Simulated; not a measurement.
Method: DFT PBE, scalar-relativistic, plane waves, PAW. All cells share a 420 eV cutoff and Γ-centred k meshes spaced at most about 0.3 Å⁻¹ (about 0.25 or finer for metals, 2π included). No spin polarisation.

All energies are static (0 K, no zero-point motion).

Problem. Order these relaxed structures of GaI3 by energy, lowest first, with the energy over the lowest of them.
A.

```cif
data_structure
_symmetry_space_group_name_H-M 'Pm-3m'
_symmetry_Int_Tables_number 221
_cell_length_a 5.7043
_cell_length_b 5.7043
_cell_length_c 5.7043
_cell_angle_alpha 90.000
_cell_angle_beta 90.000
_cell_angle_gamma 90.000
_cell_volume 185.62
loop_
_atom_site_label
_atom_site_type_symbol
_atom_site_symmetry_multiplicity
_atom_site_Wyckoff_symbol
_atom_site_fract_x
_atom_site_fract_y
_atom_site_fract_z
_atom_site_occupancy
Ga1 Ga 1 a 0.00000 0.00000 0.00000 1
I1 I 3 d 0.50000 0.00000 0.00000 1
```

B.

```cif
data_structure
_symmetry_space_group_name_H-M 'P6/mmm'
_symmetry_Int_Tables_number 191
_cell_length_a 6.7071
_cell_length_b 6.7071
_cell_length_c 4.3048
_cell_angle_alpha 90.000
_cell_angle_beta 90.000
_cell_angle_gamma 120.000
_cell_volume 167.71
loop_
_atom_site_label
_atom_site_type_symbol
_atom_site_symmetry_multiplicity
_atom_site_Wyckoff_symbol
_atom_site_fract_x
_atom_site_fract_y
_atom_site_fract_z
_atom_site_occupancy
Ga1 Ga 1 b 0.00000 0.00000 0.50000 1
I1 I 3 f 0.50000 0.00000 0.00000 1
```

Solution. A (0 meV/atom), B (290 meV/atom). Forms: A ReO3 type, Pm-3m; B P6/mmm. Counting I atoms around Ga (those within 1.25 times the shortest such distance or 1.15 times the sum of covalent radii; the shortest distance is added where it is long for a bond): A has Ga 6; B has Ga 12 from 4.0 Å. Both come from invented guesses. The lowest form computed isn't among them: it has space group P2_1/c (No. 14), 53.7 Å³/atom, is reached from a cell as deposited in COD and lies 0.36 eV/atom below the best shown.

Weakly bound directions are ill-defined at this level, which has no dispersion term (P6/mmm), and this can change margins and order among such cells. These runs have no spin–orbit coupling, which can matter for I. Cells relaxed within their symmetry can be saddle points. Some structure types and database cells were kept out of the candidates from the start, so a known form may be missing.
